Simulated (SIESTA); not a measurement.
Sb:

```xyz
1
Lattice="-1.5765 1.5765 2.7119 1.5765 -1.5765 2.7119 1.5765 1.5765 -2.7119" Properties=species:S:1:pos:R:3 pbc="T T T"
Sb    0.0000    0.0000    0.0000
```

This isn't the form of Sb at room conditions, which is rhombohedral.

| Property | Result |
| --- | --- |
| Program | SIESTA 5.4.2 |
| Task | relaxation of cell and atoms |
| Functional | vdW-DF |
| Potentials or basis | PseudoDojo 0.4 standard (PBE files) |
| Basis | DZP (energy shift 0.003 Ry; two zetas on semicore shells) |
| Grid cutoff | 500 Ry |
| Energy shift | 0.003 Ry |
| k mesh | 12 × 12 × 12 |
| Occupations | fermi-dirac, width 0.05 eV |
| Spin | no spin polarisation |

At the start: pressure 8.2 GPa; volume 26.96 Å³/atom.

Problem. Where does the relaxation end?

Solution. Over 11 steps the energy falls by 93.0 meV/atom and the volume is 31.23 Å³/atom (+15.8 %); space group I4/mmm (No. 139, to 0.05 Å).

Step by step:
```
step  energy change (eV)  largest force (eV/Å)  pressure (GPa)  volume (Å³)
   1              0.0000                0.0000            8.24        26.96
   2             -0.0386                0.0000            5.66        27.91
   3             -0.0759                0.0000            2.30        29.46
   4             -0.0844                0.0000           -0.43        31.15
   5             -0.0849                0.0000            0.00        30.85
   6             -0.0889                0.0000           -0.02        30.97
   7             -0.0930                0.0000            0.08        31.08
   8             -0.0920                0.0000            0.26        31.17
   9             -0.0931                0.0000            0.16        31.12
  10             -0.0887                0.0000           -1.14        32.20
  11             -0.0930                0.0000            0.03        31.23
```

Final structure:
```
Sb
1.0
    -1.62927    1.61167    2.96808
     1.61167   -1.62927    2.96808
     1.63222    1.63222   -2.97830
Sb
1
Direct
  0.00000 0.00000 0.00000
```

Caveat: the volume moved by over 15 %; the potentials were made for another functional, which shifts forces and pressure; the basis of atomic orbitals isn't converged, which shifts pressures, moduli and gaps.

Run time: the vdW-DF cell relaxation behind this took 3.4 min on one thread of Arm Neoverse V2. Launch command: `siesta Sb.fdf > Sb.out 2>&1`. The host was shared, so the time is rough.
